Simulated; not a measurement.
**Tc: the effect of functional**

Crystal: Tc.

```
Tc
1.0
     2.73936    0.00000    0.00000
    -1.36968    2.37235    0.00000
     0.00000    0.00000    8.76968
Tc
4
Direct
  0.66667 0.33333 0.75000
  0.00000 0.00000 0.50000
  0.33333 0.66667 0.25000
  0.00000 0.00000 0.00000
```

Alike in all runs:

* Program: an electronic-structure code
* Task: band structure
* Potentials or basis: all-electron LAPW, scalar-relativistic
* Cutoff: 243 eV (chosen from the basis error)
* Basis error allowed: 0.002 eV/atom
* k mesh: 11 × 11 × 3
* Occupations: fermi-dirac, width 0.05 eV
* Spin: no spin polarisation

Problem. One run gave: pressure -0.8 GPa. Which functional did it use?
A. PBE
B. PBEsol
C. LDA
D. r2SCAN

Solution. D.

| functional | pressure (GPa) |
| --- | --- |
| PBEsol | -5.3 |
| LDA | -10.6 |
| r2SCAN | -0.8 |
| PBE | 4.3 |

Cost: 4 timed runs behind this (inputs of 4 atoms) took 63 to 72 s of wall time each, on 2 threads of Intel Xeon at 2.5 GHz (Skylake/Cascade Lake). The hosts were shared, and the program was a development build.
